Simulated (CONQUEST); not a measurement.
**TlSe under changes of volume**

One of the cells (28.024 Å³/atom); the others are scaled copies at fixed shape and fractional positions:

```
Tl Se
1.0
     6.97100    0.00000    0.00000
     0.00000    8.02000    0.00000
     0.00000    0.00000    8.02000
Tl Se
8 8
Direct
  0.25000 0.50000 0.00000
  0.75000 0.00000 0.50000
  0.25000 0.00000 0.50000
  0.75000 0.50000 0.00000
  0.25000 0.50000 0.50000
  0.75000 0.00000 0.00000
  0.25000 0.00000 0.00000
  0.75000 0.50000 0.50000
  0.00000 0.67840 0.82160
  0.50000 0.17840 0.32160
  0.00000 0.82160 0.32160
  0.50000 0.32160 0.82160
  0.00000 0.32160 0.17840
  0.50000 0.82160 0.67840
  0.00000 0.17840 0.67840
  0.50000 0.67840 0.17840
```

```yaml
Program: CONQUEST 1.3
Functional: PBE
Potentials_or_basis: PseudoDojo NC PBE, DZP, grid of 72 × 80 × 80 points
k_mesh: 4 × 3 × 3
Occupations: fermi-dirac, width 0.05 eV
Spin: no spin polarisation
```

| volume (Å³/atom) | energy over the lowest point (meV/atom) | pressure (GPa) | gap on the mesh (eV) | largest force (eV/Å) |
| --- | --- | --- | --- | --- |
| 26.342 | ? | ? | ? | ? |
| 26.903 | 64.38 | 6.7 | 0.37 | 0.999 |
| 27.463 | 43.38 | 5.3 | 0.38 | 0.806 |
| 28.024 | 27.34 | 3.9 | 0.40 | 0.612 |
| 28.584 | 15.25 | 3.1 | 0.41 | 0.457 |
| 29.145 | 5.92 | 2.2 | 0.42 | 0.315 |
| 29.705 | 0.00 | 1.2 | 0.44 | 0.178 |

**Question.** What does the run at 26.342 Å³/atom give?

**Answer.** Energy over the lowest point 89.86 meV/atom; pressure 7.9 GPa; gap on the mesh 0.35 eV; largest force 1.197 eV/Å.

Worked out: A Birch-Murnaghan fit of order 3 (a polynomial in V^(-2/3)) to the other rows has no minimum within the range. It gives 90.77 meV/atom at 26.342 Å³/atom, against the run's 89.86, and -dE/dV = 8.4 GPa, against 7.9. A straight line through the other rows of the gap, of slope 0.692 eV per unit of ln V, extrapolates to 0.35 eV, against the run's 0.35.

Energies are extrapolated to zero smearing.

Caveats: spin-orbit coupling is left out, which as a rule narrows the gap of such compounds by several tenths of an eV; an odd mesh through Γ misses points on the zone boundary, where band edges often lie; the basis of atomic orbitals isn't converged, which shifts pressures, moduli and gaps; forces of over 1 eV/Å show positions far from the minimum, so gaps and moduli don't describe the material at rest (some runs).

Run times: 7 timed runs behind this (PBE equation of state) took 2.6 to 3.7 min of wall time each (median 2.8 min), on one thread of Intel Xeon Platinum 8488C (Sapphire Rapids). Launch command: `OMP_NUM_THREADS=1 Conquest`. The hosts were shared with other jobs.
